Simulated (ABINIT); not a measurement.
Here is an ABINIT 10.8.3 (patched build) calculation.

The input run.abi:

```
# Datasets: ground state, then fixed potential
ndtset 2

# Pseudopotentials
pp_dirpath "./"
pseudos "Ru.GGA_PBE-JTH.xml, Nb.GGA_PBE-JTH.xml"

# Structure
acell 6.0168879808 6.0168879808 6.0168879808
rprim
     1.0000000000     0.0000000000     0.0000000000
     0.0000000000     1.0000000000     0.0000000000
     0.0000000000     0.0000000000     1.0000000000
ntypat 2
znucl 44 41
natom 2
typat 1 2
xcart
     1.5920000000     1.5920000000     1.5920000000
     0.0000000000     0.0000000000     0.0000000000 Angstrom

# Plane-wave basis
ecut 19.0
pawecutdg 38.0
pawxcdev 0

# Exchange and correlation
ixc -106131

# Bands and occupations
occopt 3
tsmear 0.00183747

# SCF cycle
nstep 100

# Output
iomode 3
prtwf 0
prteig 0
prtebands 0
enunit 1
prtden1 1

# Dataset 1
kptopt1 1
ngkpt1 8 8 8
nshiftk1 1
shiftk1 0.0 0.0 0.0
nband1 19
tolvrs1 1.0e-9

# Dataset 2: bands along G-X-M-G-R-X
iscf2 -2
getden2 1
nband2 25
nbdbuf2 4
tolwfr2 1.0e-11
kptopt2 -5
ndivsm2 6
prteig2 1
prtvol2 -3
kptbounds2
     0.0000000000     0.0000000000     0.0000000000
     0.0000000000     0.5000000000     0.0000000000
     0.5000000000     0.5000000000     0.0000000000
     0.0000000000     0.0000000000     0.0000000000
     0.5000000000     0.5000000000     0.5000000000
     0.0000000000     0.5000000000     0.0000000000
```

Potentials or basis: JTH PAW PBE v2.0.

Run with:

```console
$ abinit run.abi > log 2>&1
```

(1) Predict the band gap on the k mesh.

(2) What does it give for the pressure?

Answers

(1) none (metal or under the smearing width).

(2) 7.2 GPa.

Caveat: the PAW data sets were made with another functional, which shifts forces and pressure a little.

Timing: the BLYP band structure behind this (2 atoms in its input) took 36 s of wall time on one thread of Arm Neoverse V1. The host was shared with other jobs.
